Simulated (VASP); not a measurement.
Here is a VASP 6.6.1 calculation.

File run.py:

```python
from ase.calculators.vasp import Vasp
from ase.dft.bandgap import bandgap
from ase.io import read

atoms = read('CsBr.xyz')
calc = Vasp(
    directory='calc',
    xc='pbe',
    pp='PBE',
    setups='minimal',
    prec='Accurate',
    encut=500,
    ediff=1e-06,
    ismear=0,
    sigma=0.1,
    lreal=False,
    lasph=True,
    nelm=60,
    algo='Fast',
    isif=2,
    lwave=False,
    lcharg=True,
    lelf=True,
    lvhar=True,
    kpts=[6, 6, 6],
    gamma=True,
)
atoms.calc = calc

print('energy (eV):', atoms.get_potential_energy())
print('free energy (eV):', atoms.get_potential_energy(force_consistent=True))
print('forces (eV/A):')
print(atoms.get_forces())
print('stress (eV/A^3, Voigt):', atoms.get_stress())
print('Fermi level (eV):', calc.get_fermi_level())
gap, top, bottom = bandgap(calc)
print('band gap (eV):', gap, 'from (spin, k, band)', top, 'to', bottom)
```

CsBr.xyz

```xyz
2
Lattice="0.0000000000 3.6610350593 3.6610350593 3.6610350593 0.0000000000 3.6610350593 3.6610350593 3.6610350593 0.0000000000" Properties=species:S:1:pos:R:3 pbc="T T T"
Cs     0.0000000000      0.0000000000      0.0000000000
Br     3.6610350593      3.6610350593      3.6610350593
```

Potentials or basis: VASP PAW PBE potentials, release 64 (Cs_sv, Br).

Launch:

```console
$ python run.py
```

Question: Predict the band gap on the k mesh.

Answer: 4.33 eV, direct.

Question: What does it give for the pressure?

Answer: 0.3 GPa.

Caveat: spin-orbit coupling is left out, which moves the levels of the heavy elements. As with any semilocal functional, this PBE gap is likely too small.

The PBE single point behind this (2 atoms in its input) took 60 s of wall time on one MPI rank of Intel Xeon Platinum 8175M (Skylake/Cascade Lake). The host was shared with other jobs.
